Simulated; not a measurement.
Computed with DFT PBEsol, scalar-relativistic, plane waves, PAW.

Structure of Ca2Bi:

```yaml
crystal:
  lattice:
    - [-2.39149, 2.39149, 8.41058]
    - [2.39149, -2.39149, 8.41058]
    - [2.39149, 2.39149, -8.41058]
  atoms:
    - { symbol: Ca, position: [0.50000, 0.00000, 0.50000] }
    - { symbol: Ca, position: [0.00000, 0.50000, 0.50000] }
    - { symbol: Ca, position: [0.32582, 0.32582, 0.00000] }
    - { symbol: Ca, position: [0.67418, 0.67418, 0.00000] }
    - { symbol: Bi, position: [0.13637, 0.13637, 0.00000] }
    - { symbol: Bi, position: [0.86363, 0.86363, 0.00000] }
```

Plane waves to 420 eV, a k mesh through Γ of 10×10×10 on the computed 6-atom cell and Gaussian smearing (0.10 eV); no spin polarisation.

Levels along Γ–X–P–N–Γ–M–S | S0–Γ | X–R | G–M, in eV from the Fermi level, sorted by energy at each point. Points in fractions of the primitive reciprocal vectors: Γ (0.000 0.000 0.000), X (0.000 0.000 0.500), P (0.250 0.250 0.250), N (0.000 0.500 0.000), M (0.500 0.500 -0.500), S (0.270 0.730 -0.270), S0 (-0.270 0.270 0.270), R (-0.040 0.040 0.500), G (0.500 0.500 -0.040).
```
point k (1/Å, with 2π) band 33  band 34  band 35  band 36  band 37  band 38  band 39
    Γ             0.000    -1.21    -0.88    -0.88     0.69     0.95     1.08     1.19
    -             0.133    -1.20    -1.09    -0.67     0.79     1.01     1.23     1.33
    -             0.265    -1.52    -1.25    -0.44     0.98     1.12     1.31     1.39
    -             0.398    -1.96    -1.33    -0.30     1.09     1.14     1.20     1.38
    -             0.531    -2.24    -1.42    -0.24     0.80     1.08     1.11     1.50
    -             0.663    -2.41    -1.53    -0.22     0.42     0.74     1.09     1.65
    -             0.796    -2.25    -1.66    -0.21     0.10     0.38     1.05     1.38
    X             0.929    -2.12    -1.76    -0.19    -0.04     0.19     1.04     1.28
    -             0.956    -2.12    -1.76    -0.19    -0.04     0.20     1.01     1.31
    -             0.982    -2.14    -1.76    -0.18    -0.04     0.22     0.94     1.37
    -             1.009    -2.16    -1.77    -0.18    -0.05     0.26     0.86     1.43
    -             1.036    -2.19    -1.77    -0.17    -0.06     0.31     0.77     1.50
    -             1.062    -2.19    -1.77    -0.16    -0.07     0.36     0.68     1.56
    -             1.089    -2.19    -1.77    -0.15    -0.08     0.43     0.59     1.61
    P             1.116    -2.19    -1.77    -0.14    -0.08     0.51     0.51     1.66
    -             1.210    -2.10    -1.75    -0.13    -0.03     0.53     0.58     1.66
    -             1.303    -2.04    -1.71    -0.10     0.13     0.60     0.75     1.65
    -             1.397    -2.02    -1.67    -0.12     0.37     0.75     0.97     1.66
    -             1.491    -1.82    -1.63    -0.17     0.64     0.98     1.17     1.73
    -             1.585    -1.64    -1.54    -0.24     0.88     1.25     1.28     1.83
    -             1.679    -1.41    -1.36    -0.29     1.02     1.26     1.50     1.74
    N             1.772    -1.35    -1.24    -0.31     1.06     1.20     1.63     1.77
    -             1.870    -1.35    -1.22    -0.31     1.05     1.19     1.60     1.74
    -             1.968    -1.35    -1.18    -0.32     1.02     1.18     1.52     1.65
    -             2.065    -1.36    -1.11    -0.40     0.98     1.18     1.44     1.45
    -             2.163    -1.31    -1.03    -0.54     0.90     1.13     1.35     1.36
    -             2.260    -1.24    -0.96    -0.69     0.82     1.03     1.27     1.34
    -             2.358    -1.20    -0.90    -0.82     0.73     0.96     1.21     1.21
    Γ             2.455    -1.21    -0.88    -0.88     0.69     0.95     1.08     1.19
    -             2.509    -1.12    -0.89    -0.89     0.65     0.88     1.13     1.19
    -             2.562    -1.01    -0.91    -0.91     0.58     0.76     1.20     1.24
    -             2.615    -0.94    -0.94    -0.94     0.51     0.71     1.20     1.37
    -             2.669    -0.97    -0.97    -0.94     0.45     0.76     1.21     1.50
    -             2.722    -1.00    -1.00    -0.97     0.40     0.88     1.21     1.46
    -             2.776    -1.03    -1.03    -1.00     0.37     1.03     1.22     1.38
    M             2.829    -1.04    -1.04    -1.01     0.36     1.13     1.22     1.31
    -             2.915    -1.28    -1.05    -0.81     0.50     1.20     1.23     1.30
    -             3.001    -1.29    -1.08    -0.68     0.79     1.25     1.27     1.39
    -             3.088    -1.29    -1.12    -0.58     1.00     1.24     1.34     1.61
    -             3.174    -1.30    -1.16    -0.49     0.95     1.42     1.48     1.65
    -             3.260    -1.32    -1.20    -0.45     0.93     1.48     1.50     1.75
    -             3.346    -1.33    -1.23    -0.42     1.00     1.31     1.58     1.92
    S             3.433    -1.34    -1.24    -0.39     1.11     1.18     1.62     1.83
   S0             3.433    -1.34    -1.24    -0.39     1.11     1.18     1.62     1.83
    -             3.534    -1.35    -1.23    -0.30     1.06     1.20     1.62     1.69
    -             3.635    -1.36    -1.19    -0.27     0.98     1.22     1.50     1.57
    -             3.737    -1.35    -1.12    -0.35     0.92     1.24     1.37     1.47
    -             3.838    -1.28    -1.04    -0.51     0.88     1.17     1.36     1.37
    -             3.940    -1.23    -0.96    -0.67     0.82     1.06     1.28     1.35
    -             4.041    -1.20    -0.91    -0.81     0.74     0.98     1.22     1.22
    Γ             4.143    -1.21    -0.88    -0.88     0.69     0.95     1.08     1.19
    X             4.143    -2.12    -1.76    -0.19    -0.04     0.19     1.04     1.28
    -             4.153    -2.12    -1.76    -0.19    -0.04     0.19     1.04     1.28
    -             4.164    -2.12    -1.76    -0.19    -0.03     0.19     1.04     1.28
    -             4.175    -2.12    -1.76    -0.18    -0.03     0.20     1.04     1.27
    -             4.185    -2.11    -1.76    -0.18    -0.03     0.20     1.05     1.27
    -             4.196    -2.11    -1.75    -0.18    -0.02     0.20     1.06     1.26
    -             4.207    -2.11    -1.75    -0.17    -0.01     0.21     1.06     1.25
    R             4.218    -2.11    -1.74    -0.17     0.00     0.21     1.07     1.23
    G             4.218    -2.11    -1.74    -0.17     0.00     0.21     1.07     1.23
    -             4.340    -2.04    -1.66    -0.06     0.18     0.33     1.06     1.25
    -             4.462    -1.95    -1.59    -0.01     0.50     0.54     1.04     1.56
    -             4.583    -1.81    -1.55    -0.09     0.81     0.89     1.17     1.91
    -             4.705    -1.64    -1.50    -0.23     1.10     1.26     1.32     1.61
    -             4.827    -1.47    -1.42    -0.41     1.11     1.27     1.40     1.62
    -             4.949    -1.33    -1.26    -0.67     0.63     1.24     1.28     1.31
    M             5.071    -1.04    -1.04    -1.01     0.36     1.13     1.22     1.31
```

Spin-orbit coupling is left out, which matters for the bands of heavy elements.

Time and hardware: a run of the PBEsol single point behind this (6 atoms in its input) took 4.6 min of wall time on one thread of Arm Neoverse V1, with a peak memory of 1.6 GiB. The command was `dft run input.yaml --threads 1 --pin off --max-ram 2560MiB --backend cpu --events-out ev --progress --plain --runs-dir out`. The host was shared, so the time is rough. The program was a development build.
